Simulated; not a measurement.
# ZnF2 with a defect (Zn vacancy): a single-point run

Wanted: field gradients for ZnF2 with a defect (Zn vacancy).

Method: DFT, PBE, plane-wave PAW, default files, scalar-relativistic.

## (1) The structure to begin with

Symmetry: Pmmm, No. 47, orthorhombic system. The conventional cell has a = 6.651 Å, b = 6.651 Å, c = 9.399 Å, α = 90.00°, β = 90.00°, γ = 90.00°. Zn (site symmetry mm2) has 6 F at 2.02 to 2.04 Å as nearest neighbours. Zn (site symmetry mmm) is surrounded by 6 F at 2.02 to 2.04 Å. Around F (site symmetry m) lie 2 Zn at 2.02 to 2.04 Å. Only part of the 15 independent sites is listed.

Structure file:

```cif
data_structure
_symmetry_space_group_name_H-M 'P 1'
_symmetry_Int_Tables_number 1
_cell_length_a 6.6510
_cell_length_b 6.6510
_cell_length_c 9.3987
_cell_angle_alpha 90.000
_cell_angle_beta 90.000
_cell_angle_gamma 90.000
_cell_volume 415.75
loop_
_atom_site_label
_atom_site_type_symbol
_atom_site_fract_x
_atom_site_fract_y
_atom_site_fract_z
_atom_site_occupancy
Zn1 Zn 0.50000 0.00000 0.50000 1
Zn2 Zn 0.50000 0.00000 0.83333 1
Zn3 Zn 0.00000 0.50000 0.16667 1
Zn4 Zn 0.00000 0.50000 0.50000 1
Zn5 Zn 0.00000 0.50000 0.83333 1
Zn6 Zn 0.00000 0.00000 0.00000 1
Zn7 Zn 0.00000 0.00000 0.33333 1
Zn8 Zn 0.00000 0.00000 0.66667 1
Zn9 Zn 0.50000 0.50000 0.00000 1
Zn10 Zn 0.50000 0.50000 0.33333 1
Zn11 Zn 0.50000 0.50000 0.66667 1
F1 F 0.69686 0.00000 0.00000 1
F2 F 0.69686 0.00000 0.33333 1
F3 F 0.69686 0.00000 0.66667 1
F4 F 0.19686 0.50000 0.00000 1
F5 F 0.19686 0.50000 0.33333 1
F6 F 0.19686 0.50000 0.66667 1
F7 F 0.50000 0.69686 0.16667 1
F8 F 0.50000 0.69686 0.50000 1
F9 F 0.50000 0.69686 0.83333 1
F10 F 0.00000 0.19686 0.16667 1
F11 F 0.00000 0.19686 0.50000 1
F12 F 0.00000 0.19686 0.83333 1
F13 F 0.30314 0.00000 0.00000 1
F14 F 0.30314 0.00000 0.33333 1
F15 F 0.30314 0.00000 0.66667 1
F16 F 0.80314 0.50000 0.00000 1
F17 F 0.80314 0.50000 0.33333 1
F18 F 0.80314 0.50000 0.66667 1
F19 F 0.50000 0.30314 0.16667 1
F20 F 0.50000 0.30314 0.50000 1
F21 F 0.50000 0.30314 0.83333 1
F22 F 0.00000 0.80314 0.16667 1
F23 F 0.00000 0.80314 0.50000 1
F24 F 0.00000 0.80314 0.83333 1
```

## (2) The run

Contents of input.yaml:

```yaml
crystal:
  lattice:
    - [4.70294417, 4.70294417, 0.0]
    - [-4.70294417, 4.70294417, 0.0]
    - [0.0, 0.0, 9.39867063]
  atoms:
    - { symbol: Zn, position: [0.5, 0.0, 0.5] }
    - { symbol: Zn, position: [0.5, 0.0, 0.8333333333] }
    - { symbol: Zn, position: [0.0, 0.5, 0.1666666667] }
    - { symbol: Zn, position: [0.0, 0.5, 0.5] }
    - { symbol: Zn, position: [0.0, 0.5, 0.8333333333] }
    - { symbol: Zn, position: [0.0, 0.0, 0.0] }
    - { symbol: Zn, position: [0.0, 0.0, 0.3333333333] }
    - { symbol: Zn, position: [0.0, 0.0, 0.6666666667] }
    - { symbol: Zn, position: [0.5, 0.5, 0.0] }
    - { symbol: Zn, position: [0.5, 0.5, 0.3333333333] }
    - { symbol: Zn, position: [0.5, 0.5, 0.6666666667] }
    - { symbol: F, position: [0.69686162, 0.0, 0.0], spin: 0.5 }
    - { symbol: F, position: [0.69686162, 0.0, 0.3333333333], spin: 0.5 }
    - { symbol: F, position: [0.69686162, 0.0, 0.6666666667] }
    - { symbol: F, position: [0.19686162, 0.5, 0.0] }
    - { symbol: F, position: [0.19686162, 0.5, 0.3333333333] }
    - { symbol: F, position: [0.19686162, 0.5, 0.6666666667] }
    - { symbol: F, position: [0.5, 0.69686162, 0.1666666667], spin: 0.5 }
    - { symbol: F, position: [0.5, 0.69686162, 0.5] }
    - { symbol: F, position: [0.5, 0.69686162, 0.8333333333] }
    - { symbol: F, position: [0.0, 0.19686162, 0.1666666667] }
    - { symbol: F, position: [0.0, 0.19686162, 0.5] }
    - { symbol: F, position: [0.0, 0.19686162, 0.8333333333] }
    - { symbol: F, position: [0.30313838, 0.0, 0.0], spin: 0.5 }
    - { symbol: F, position: [0.30313838, 0.0, 0.3333333333], spin: 0.5 }
    - { symbol: F, position: [0.30313838, 0.0, 0.6666666667] }
    - { symbol: F, position: [0.80313838, 0.5, 0.0] }
    - { symbol: F, position: [0.80313838, 0.5, 0.3333333333] }
    - { symbol: F, position: [0.80313838, 0.5, 0.6666666667] }
    - { symbol: F, position: [0.5, 0.30313838, 0.1666666667], spin: 0.5 }
    - { symbol: F, position: [0.5, 0.30313838, 0.5] }
    - { symbol: F, position: [0.5, 0.30313838, 0.8333333333] }
    - { symbol: F, position: [0.0, 0.80313838, 0.1666666667] }
    - { symbol: F, position: [0.0, 0.80313838, 0.5] }
    - { symbol: F, position: [0.0, 0.80313838, 0.8333333333] }
magnetization:
  spin_polarized: true
kpoints:
  mp_grid: { grid: [3, 3, 2] }
scf:
  occupations: { method: fermi_dirac, width: 1.0 }
  max_iter: 100
hamiltonian:
  xc: pbe
  pseudopotentials: { kind: paw }
output:
  forces: true
  stress: true
  populations: true
  efg: { quadrupole_moments_barn: { Zn: 0.122 }, contact_densities: true }
```

On the command line:

```console
dft run input.yaml --threads 4 --pin off --max-ram 8192MiB --backend cpu --events-out ev --progress --plain --runs-dir out
```

What happens when this is run?

This run ends as converged, with warnings (seeded moment not kept). Its log warns: «the starting moments were not kept: the SCF closed with an absolute magnetisation of 1.0e-5 μB, where they sum to 3 μB in size (6 sites) ...»

Look at the input: scf.occupations.width is 1.0. Occupations are smeared over electronvolts, wider than many features of the bands. A Fermi-Dirac width of 1 eV is an electron temperature of 11600 K.

To check: set scf.occupations.width to 0.01.

Cost: of two timed runs behind this (inputs of 35 atoms), the shorter took 83 s of wall time and the longer 1.7 min, on 4 threads of Arm Neoverse V1. The hosts were shared, so the times are rough. The program was a development build.
